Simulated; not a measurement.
ThS:

```
CELL_PARAMETERS angstrom
0.00000 2.84100 2.84100
2.84100 0.00000 2.84100
2.84100 2.84100 0.00000
ATOMIC_POSITIONS crystal
Th 0.00000 0.00000 0.00000
S 0.50000 0.50000 0.50000
```

Base run:

* Program: an electronic-structure code
* Functional: PBEsol
* Potentials or basis: built-in PAW
* Cutoff: 420 eV (not typed: the program's choice for these potentials)
* k mesh: 8 × 8 × 8
* Occupations: fermi-dirac, width 0.05 eV
* Spin: no spin polarisation

Its results: band gap on the k mesh none (metal or under the smearing width); pressure -1.8 GPa.

After a change of settings the same cell gave: band gap on the k mesh none (metal or under the smearing width); pressure 4.3 GPa. Which change was it?
A. functional from PBEsol to r2SCAN; cutoff from 420 eV (not typed: the program's choice for these potentials) to 500 eV (not typed: the program's choice for these potentials); k mesh from 8 × 8 × 8 to 6 × 6 × 6
B. functional from PBEsol to RPBE
C. functional from PBEsol to LDA

B.

RPBE binds less tightly than PBEsol, so the same cell stands under more pressure.

Caveats: spin-orbit coupling is left out, which moves the levels of the heavy elements; the PAW data sets come from PBE, with cores solved anew for the run's functional, which leaves a small shift of forces and pressure.

Runs at the PBE level aren't shown here.

Timing: 5 timed runs behind this (inputs of 2 atoms) took 1.7 to 2.8 s of wall time each (median 1.8 s), on 2 threads of Arm Neoverse V2. For example: LDA band structure, 1.7 s; PBEsol band structure, 1.8 s; RPBE band structure, 2.5 s; r2SCAN band structure, 2.8 s. The times give a sense of scale, and aren't a controlled comparison. The hosts were shared, and the program was a development build.
